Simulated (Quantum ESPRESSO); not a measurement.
Crystal: ThTe.

```
Th Te
1.0
     3.83800    0.00000    0.00000
     0.00000    3.83800    0.00000
     0.00000    0.00000    3.83800
Th Te
1 1
Direct
  0.50000 0.50000 0.50000
  0.00000 0.00000 0.00000
```

```yaml
Program: Quantum ESPRESSO 7.5
Task: single point
Functional: PBE
Potentials_or_basis: unnamed-code NC SR PBE actinides with PseudoDojo
Cutoff: 1116 eV
Density_cutoff: 4463 eV
k_mesh: 7 × 7 × 7
Occupations: fermi-dirac, width 0.05 eV
Spin: no spin polarisation
```

On this cell: pressure 1.3 GPa; largest force zero by symmetry; band gap on the k mesh none (metal or under the smearing width).

The same run follows on a disturbed copy (atoms moved at random, drawn with an rms of 0.05 Å):

```
CELL_PARAMETERS angstrom
3.83800 0.00000 0.00000
0.00000 3.83800 0.00000
0.00000 0.00000 3.83800
ATOMIC_POSITIONS crystal
Th 0.49367 0.50315 0.49717
Te 0.99287 0.00682 0.01221
```

**Question.** What does the disturbed cell give?

**Answer.** The energy (extrapolated to zero smearing) moves by +3.9 meV/atom; pressure 1.4 GPa; largest force 0.259 eV/Å; band gap on the k mesh none (metal or under the smearing width).

Forces in eV/Å, atoms in the order of the input:
```
Th  -0.013  0.062  0.251
Te   0.013 -0.062 -0.251
```

Stress tensor (GPa, compression positive):
```
 1.42  0.00 -0.01
 0.00  1.42  0.06
-0.01  0.06  1.39
```

Caveats: spin-orbit coupling is left out, which moves the levels of the heavy elements.

Of two timed runs behind this (PBE single point; inputs of 2 atoms), the shorter needed 49 s of wall time and the longer 7.8 min, on 2 threads of Arm Neoverse V2. Launch command: `OMP_NUM_THREADS=2 pw.x -in pw.in > pw.out`. The hosts were shared with other jobs.
